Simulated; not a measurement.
## Lattice energy of solid WBr6

Theory: DFT PBE+D3(BJ), scalar-relativistic, plane waves, PAW.

Settings: cutoff 420 eV, Γ-centred mesh 6×6×6 on the computed 7-atom cell, Gaussian smearing of 0.02 eV; no spin polarisation.

The relaxed primitive cell holds 1 WBr6 (symmetry kept; residual pressure 0.00 GPa). Each molecule is also computed alone in a box with 9 Å or more between images, first as cut from the crystal, then relaxed.

```
W Br
1.0
     3.19570    1.84504    5.81923
    -3.19570    1.84504    5.81923
     0.00000   -3.69008    5.81923
W Br
1 6
Cartesian
  0.0000 0.0000 0.0000
  -1.1790 -1.8293 10.2168
  2.1737 -0.1064 10.2168
  -0.9947 1.9357 10.2168
  1.1790 1.8293 7.2409
  -2.1737 0.1064 7.2409
  0.9947 -1.9357 7.2409
```

What is the lattice energy?

-1.312 eV (-126.6 kJ/mol) a molecule against the relaxed free molecules, without zero-point or thermal terms. Free molecules keep the site symmetry that they have in the crystal, and one conformer stands for all of a formula. The molecules are strained by 0.001 eV each in the crystal, which takes 205.9 Å³ a molecule. The gap on the mesh is 0.76 eV in the crystal and 1.46 eV between the free molecule's highest filled and lowest empty level.

Spin-orbit coupling is left out.

Cost: 3 runs of about 2.2 core-minutes in all, on Arm Neoverse V2 (shared hosts).